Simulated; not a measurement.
# Relativistic treatment of InAs

```yaml
crystal:
  lattice:
    - [0.00000, 3.02400, 3.02400]
    - [3.02400, 0.00000, 3.02400]
    - [3.02400, 3.02400, 0.00000]
  atoms:
    - { symbol: In, position: [0.00000, 0.00000, 0.00000] }
    - { symbol: As, position: [0.75000, 0.75000, 0.75000] }
```

Atoms are numbered in the order listed.

The cell is COD entry 1537448, as deposited and not checked against the literature; nothing was relaxed. It is an old determination, and later ones may differ.

One fixed cell is solved with PBE by frozen-core PAW under different relativistic treatments. Pressure is positive in compression.

Settings: a Γ-centred 10×10×10 k mesh, Fermi–Dirac smearing of 0.08 eV, cutoff 420 eV, no spin polarisation.

```csv
setting,P (GPa),"lowest level at Γ above −25 eV, from the valence-band top or, without a gap, the Fermi level (eV)"
scalar-relativistic,?,?
with spin–orbit coupling,3.82,-15.06
```

**Question.** Give the missing entry: row "scalar-relativistic", column "P (GPa)".

**Answer.** 3.88.

**Question.** Give the missing entry: row "scalar-relativistic", column "lowest level at Γ above −25 eV, from the valence-band top or, without a gap, the Fermi level (eV)".

**Answer.** -14.55.

Of two timed runs behind this (inputs of 2 atoms), the shorter took 17 s of wall time and the longer 21 s, on one thread of Intel Xeon 6975P-C (Granite Rapids), where recorded. Some hosts were shared with other jobs. The program was a development build.
